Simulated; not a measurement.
## ZrPbO3: single point with PBE

The system is ZrPbO3.

```xyz
5
Lattice="4.2089 0.0000 0.0000 0.0000 4.2089 0.0000 0.0000 0.0000 4.2089" Properties=species:S:1:pos:R:3 pbc="T T T"
Pb    2.1045    2.1045    2.1045
Zr    0.0000    0.0000    0.0000
O     0.0000    2.1045    0.0000
O     0.0000    0.0000    2.1045
O     2.1045    0.0000    0.0000
```

The cell is a database's computed one.

```
Program             : unnamed code
Task                : single point
Functional          : PBE
Potentials or basis : all-electron LAPW, scalar-relativistic
Cutoff              : 343 eV (chosen from the basis error)
Basis error allowed : 0.001 eV/atom
k mesh              : 6 × 6 × 6
Occupations         : fermi-dirac, width 0.05 eV
Spin                : no spin polarisation
```

| Property | Result |
| --- | --- |
| Pressure | -2.4 GPa |
| Band gap on the k mesh | 2.28 eV, indirect (least direct gap 2.42 eV) |
| Loewdin charges | Pb +0.98; Zr +1.37; O -0.73 e |

Levels at points of the mesh, in eV from the valence-band top:
| k point | band 46 | band 47 | band 48 | band 49 | band 50 | band 51 | band 52 | band 53 | band 54 | band 55 |
| --- | --- | --- | --- | --- | --- | --- | --- | --- | --- | --- |
| (0.00, 0.00, 0.00) | -0.94 | -0.94 | -0.46 | -0.46 | -0.46 | 3.62 | 3.62 | 3.62 | 6.16 | 6.16 |
| (0.00, 0.00, -0.50) | -1.53 | -1.18 | -0.49 | -0.49 | -0.14 | 2.28 | 3.66 | 4.89 | 4.89 | 6.32 |
| (0.00, -0.50, -0.50) | -1.95 | -1.95 | -1.66 | -0.88 | 0.00 | 4.20 | 4.26 | 4.26 | 5.65 | 5.65 |
| (-0.50, -0.50, -0.50) | -3.75 | -3.48 | -0.02 | -0.02 | -0.02 | 5.43 | 5.43 | 5.43 | 6.87 | 6.87 |

Wall time 9 s on 4 threads of Arm Neoverse V2, with other jobs on the host, peak memory 0.56 GiB.

Caveat: spin-orbit coupling is left out, which as a rule narrows the gap of such compounds by several tenths of an eV. A k mesh can miss the band edges.
